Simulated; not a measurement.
Tl4HgI6: ²⁰¹Hg nuclear quadrupole resonance

Cell: a computed structure from the Materials Project (it need not be an observed phase), taken as it stands.

Space group P4/mnc (No. 128); a = 9.6160, c = 9.5131 Å.

```csv
site,Wyckoff,site symmetry,x,y,z
Tl,8g,..2,0.8496,0.3496,0.7500
Hg,2a,4/m..,0.5000,0.5000,0.5000
I11,8h,m..,0.1756,0.3595,0.5000
I19,4e,4..,0.5000,0.5000,0.7886
```

One atom of each set is listed.

Level of theory: DFT, r2SCAN, plane waves and PAW, scalar-relativistic, 500 eV cutoff, Γ-centred 3×3×3 k-points, Fermi–Dirac smearing 0.02 eV.

²⁰¹Hg: I = 3/2, Q = 387.0 mb (year-2017 value). Static lattice, zero field.

**Question.** At which frequencies do the ²⁰¹Hg NQR lines lie?

**Answer.** For I = 3/2 there is one line, ν = (|C_Q|/2)(1 + η²/3)^½.

| site | atoms | V_zz (10²¹ V/m²) | C_Q (MHz) | η | line frequencies (MHz) |
| --- | --- | --- | --- | --- | --- |
| Hg | 2 | -35.7 | -334 | 0.00 | 167.0 |

An axis of threefold or higher order runs through Hg, so V_zz lies along it and η is zero.

Spin–orbit coupling is left out, which by the program's warning shifts gradients at and beside heavy atoms such as Hg by some per cent, and by up to a factor of two.

Hardware: 1 thread of Intel Xeon Platinum 8488C (Sapphire Rapids) (x86_64; 4 cores open to the job, memory cap 3.0 GiB, no GPU), a shared host with a load of 0.1 a core. Wall time 2.2 min, CPU time 2.2 min, peak memory 2.6 GiB.
